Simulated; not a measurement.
## LaPd3S4: field gradients at two levels of theory

Cell: a Materials Project structure (computed, not necessarily an observed phase).

Space group Pm-3n (No. 223); a = 6.7650 Å.

```
site  Wyckoff  site symmetry       x       y       z
  La       2a           m-3.  0.5000  0.5000  0.5000
  Pd       6c          -4m.2  0.7500  0.0000  0.5000
   S       8e            .32  0.7500  0.2500  0.2500
```

One atom of each set is listed.

First run. Computed with an electronic-structure code: DFT, PBE, plane waves and PAW, scalar-relativistic, 420 eV cutoff, Γ-centred 5×5×5 k-points, Fermi–Dirac smearing 0.05 eV.

```
site  V_zz (10²¹ V/m²)     η
  Pd             -2.26  0.00
   S            -13.38  0.00
```

Second run. The same atoms and settings, except that the functional is r2SCAN and the cutoff is 500 eV.

(1) Given the first result, estimate the second.

Answers

(1) 

```csv
site,V_zz,η,change of V_zz
Pd,-1.88,0.00,+0.38
S,-13.27,0.00,+0.11
```

The largest change of V_zz is on Pd, from -2.26 to -1.88. In per cent, |V_zz| changes by -17 on Pd, -1 on S (all sites that start above 2). Sites without a gradient aren't listed.

The run finds no gap above 0.1 eV (a metal, or nearly one), so the gradients can move by 10 % or more with the k-mesh. Without spin–orbit coupling (the program notes it for Pd) the gradients can shift by some per cent, and by up to a factor of two, as the program warns. With these PAW files V_zz is typically within 2 to 3 % of all-electron values, but misses above 10 % occur on Pd.

Time and hardware: of two timed runs behind this (inputs of 16 atoms), the shorter needed 12 s of wall time and the longer 28 s, on one thread of AMD EPYC 9R45 (Zen 5). Launch command: `dft run input.yaml --threads 1 --pin off --max-ram 2560MiB --backend cpu --events-out ev --progress --plain --runs-dir out`. The hosts were shared with other jobs. The program was a development build.
